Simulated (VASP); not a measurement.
Crystal: GdSe.

```
Gd Se
1.0
     0.00000    2.88550    2.88550
     2.88550    0.00000    2.88550
     2.88550    2.88550    0.00000
Gd Se
1 1
Direct
  0.00000 0.00000 0.00000
  0.50000 0.50000 0.50000
```

Base run:

| Quantity | Value |
| --- | --- |
| Program | VASP 6.6.1 |
| Functional | LDA |
| Potentials or basis | VASP PAW PBE potentials, release 64 (Gd, Se) |
| Cutoff | 520 eV |
| k mesh | 7 × 7 × 7 |
| Occupations | gaussian, width 0.05 eV |
| Spin | collinear spin, typed start |
| Starting moments | [7.0, 0.0] μB |

Its results: band gap on the k mesh none (metal or under the smearing width); pressure -2.3 GPa; net moment 6.74 μB per cell; site moments Gd +6.60; Se -0.03 μB.

Q: The run is repeated on the same cell with these changes: further incar settings from ALGO = Normal; EDIFF = 1e-07; NBANDS = 23 to ALGO = Fast; EDIFF = 1e-06; NBANDS = 23. What comes out?

A: Band gap on the k mesh none (metal or under the smearing width); pressure -3.5 GPa; net moment 6.09 μB per cell; site moments Gd +6.23; Se -0.15 μB.

Caveats: the PAW data sets were made with another functional, which shifts forces and pressure a little; spin-orbit coupling is left out, which moves the levels of the heavy elements; a cell with one magnetic atom can't hold antiferromagnetic order, which such compounds often take; without U or exact exchange the f levels are misplaced, which can close gaps and shift moments and volumes.

Cost: of two timed runs behind this (LDA single point; inputs of 2 atoms), the shorter took 88 s of wall time and the longer 9.7 min, on one MPI rank of Intel Xeon Platinum 8375C (Ice Lake). Launch command: `mpirun -np 1 vasp_std > vasp.out`. The hosts were shared with other jobs, which can slow a run.
